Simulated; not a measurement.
# YbCd2Sb2 (P-3m1): equation of state, part 2 of 2

The steps go on from the part before.

## Step 8: Single point, PBE, collinear spin, ferromagnetic start, 31.07 Å³/atom (volume scaled by 1.06)

File input.yaml:

```yaml
crystal:
  lattice:
    - [4.810192921, 0.0, 0.0]
    - [-2.4050964604, 4.1657492667, 0.0]
    - [0.0, 0.0, 7.7532521376]
  atoms:
    - { symbol: Yb, position: [0.0, 0.0, 0.0], spin: 1.0 }
    - { symbol: Sb, position: [0.6666666667, 0.3333333333, 0.233554] }
    - { symbol: Sb, position: [0.3333333333, 0.6666666667, 0.766446] }
    - { symbol: Cd, position: [0.6666666667, 0.3333333333, 0.63193] }
    - { symbol: Cd, position: [0.3333333333, 0.6666666667, 0.36807] }
hamiltonian:
  xc: pbe
  pseudopotentials: { kind: paw }
magnetization:
  spin_polarized: true
kpoints:
  mp_grid: { grid: [7, 7, 4] }
scf:
  occupations: { method: fermi_dirac, width: 0.05 }
output:
  forces: true
  stress: true
  eigenvalues: true
  write_density: true
  write_potential: true
  elf: true
  volumetric_format: npy
```

Potentials or basis: built-in PAW.

Command:

```sh
$ dft run input.yaml --threads 2 --pin off --max-ram 5120MiB --backend cpu --events-out ev --progress --plain --runs-dir out
```

The log of the run:

```text
Warning: where an SCF of this run starts from atoms to list the orders of its open shells, Yb (site 0, from 0) starts with 0.44 μB on its 4f shell and 0.44 μB on its 5d shell, in the place of the 1.00 μB that the deck gives it: its open shells can hold no more by Hund's first rule. To start from spheres of the given moment, type scf.initial_density.shell_occupations: []
Warning: RAYON_NUM_THREADS=2 ignored (pool sized by the plan → 2); use --threads N
Engine: dft, aarch64-unknown-linux-gnu
Pseudopotentials: kind: paw
Pseudopotential: Yb, paw, valence charge 24, recommended cutoff 420 eV (normal), Yb.paw
[... 85 lines left out ...]
--- Band table (eV; the first three rows and the last of 56) ---
  k-point 0 ↑: bands = ["-93.0112", "-93.0110", "-54.0714", "-54.0714", "-54.0695", "-54.0695", "-54.0658", "-54.0637", "-41.6687", "-18.6770", "-18.6770", "-18.6760", "-18.6760", "-18.6665", "-18.6664", "-18.6606", "-18.6606", "-18.6596", "-18.6596", "-14.1110", "-14.0755", "-14.0755", "-0.2551", "0.1609", "0.9102", "0.9102", "0.9165", "0.9165", "1.1076", "1.1076", "1.1819", "1.2837", "1.2837", "1.5982", "5.0716", "8.4699", "8.4699", "9.1175", "9.4109", "9.4109", "9.7372", "9.7488", "9.7488", "9.7666", "9.9288", "10.0299", "10.1285", "10.1285", "10.2955", "11.8093", "12.0144", "12.0144", "13.0290", "13.0290", "13.4248", "13.4248", "14.3948"]
  k-point 1 ↑: bands = ["-93.0112", "-93.0110", "-54.0714", "-54.0714", "-54.0695", "-54.0695", "-54.0658", "-54.0637", "-41.6687", "-18.6771", "-18.6771", "-18.6759", "-18.6759", "-18.6665", "-18.6664", "-18.6606", "-18.6606", "-18.6596", "-18.6596", "-14.1110", "-14.0755", "-14.0755", "-0.1831", "0.1520", "0.9087", "0.9087", "0.9171", "0.9171", "1.1090", "1.1090", "1.1815", "1.2827", "1.2827", "1.4084", "5.5200", "8.3956", "8.5852", "8.5852", "9.2988", "9.2988", "9.6399", "9.7489", "9.7489", "9.7617", "9.7666", "9.8914", "9.9948", "9.9948", "11.0552", "12.0965", "12.0965", "12.2844", "12.9651", "12.9651", "13.5936", "13.8799", "13.8799"]
  k-point 2 ↑: bands = ["-93.0112", "-93.0110", "-54.0714", "-54.0714", "-54.0695", "-54.0695", "-54.0658", "-54.0637", "-41.6687", "-18.6772", "-18.6772", "-18.6758", "-18.6758", "-18.6664", "-18.6664", "-18.6606", "-18.6606", "-18.6596", "-18.6596", "-14.1110", "-14.0755", "-14.0755", "-0.0895", "0.1317", "0.9072", "0.9072", "0.9177", "0.9177", "1.1105", "1.1105", "1.1921", "1.2134", "1.2818", "1.2818", "6.1759", "7.5402", "8.7964", "8.7964", "9.0704", "9.0704", "9.7247", "9.7488", "9.7488", "9.7657", "9.7666", "9.7967", "9.9027", "9.9027", "11.1540", "12.0835", "12.0835", "13.1358", "13.1891", "13.1891", "13.5659", "14.1352", "14.1352"]
  k-point 27 ↓: bands = ["-93.0111", "-93.0111", "-54.0717", "-54.0709", "-54.0705", "-54.0693", "-54.0646", "-54.0643", "-41.6685", "-18.6768", "-18.6763", "-18.6762", "-18.6758", "-18.6658", "-18.6658", "-18.6601", "-18.6600", "-18.6598", "-18.6594", "-14.1052", "-14.0923", "-14.0866", "0.1586", "0.1759", "0.9431", "1.0174", "1.0317", "1.0722", "1.0910", "1.1170", "1.1421", "1.2405", "1.8128", "1.9121", "5.3323", "5.3456", "7.0368", "7.0497", "8.2356", "8.4770", "9.7330", "9.7336", "9.7379", "9.7479", "9.7593", "9.7699", "9.7751", "11.0036", "11.1562", "12.7347", "13.0035", "13.0188", "13.3845", "13.5216", "14.4049", "14.5471", "15.3722"]
```

rho_z.tsv:

```text
# z_ang	rho[e/angstrom^3]	rho_spin[e/angstrom^3]
# format = dft-planar-average/11
# lattice	4.810192921	-0.000000000	0.000000000
# lattice	-2.405096460	4.165749267	0.000000000
# lattice	0.000000000	0.000000000	7.753252138
# sites	5
# site	70	0.000000000	0.000000000	0.000000000
# site	51	2.405096461	1.388583089	1.810803050
# site	51	0.000000000	2.777166178	5.942449088
# site	48	2.405096461	1.388583089	4.899512623
# site	48	0.000000000	2.777166178	2.853739514
0.000000	1.349909e0	1.424573e-7
0.143579	1.225394e0	1.261557e-7
0.287157	9.251199e-1	9.380004e-8
0.430736	6.014534e-1	6.933204e-8
0.574315	3.650605e-1	5.897966e-8
0.717894	2.373015e-1	5.471751e-8
[... 46 lines left out ...]
7.466095	9.251199e-1	9.380004e-8
7.609673	1.225394e0	1.261557e-7
```

Run time: 32 s. Hardware: 2 threads of Arm Neoverse V1, shared host; peak memory 0.7 GiB.

Results:

```yaml
Free_energy: -43274.9611 eV
Pressure: -2.3 GPa
Largest_force: 0.096 eV/Å
Band_gap_on_the_k_mesh: none (metal or under the smearing width)
Net_moment: 0.00 μB per cell
Absolute_moment: 0.00 μB per cell
```

Caveat: spin-orbit coupling is left out, which moves the levels of the heavy elements; without U or exact exchange the f levels are misplaced, which can close gaps and shift moments and volumes; the starting moments weren't kept.

## Step 9: Equation of state, PBE, collinear spin, ferromagnetic start

Potentials or basis: built-in PAW.

No new run: the results of the series are fitted here.

What came out:

```yaml
Equilibrium_volume: 29.21 Å³/atom
Bulk_modulus_at_fixed_shape_and_positions: 43 GPa
Pressure_derivative_of_the_bulk_modulus: 4.6
```

Energy against volume, from the lowest point:
```csv
volume (Å³/atom),energy (meV/atom)
27.554,14.06
28.141,5.61
28.727,1.07
29.313,0.00
29.899,2.05
30.486,6.90
31.072,14.20
```

Caveat: the cell was scaled at fixed shape and fractional positions, which overstates the stiffness of a crystal with free parameters, most of all of layers and chains; spin-orbit coupling is left out, which moves the levels of the heavy elements; without U or exact exchange the f levels are misplaced, which can close gaps and shift moments and volumes. The state reached can hang on the start; a lower one may exist.
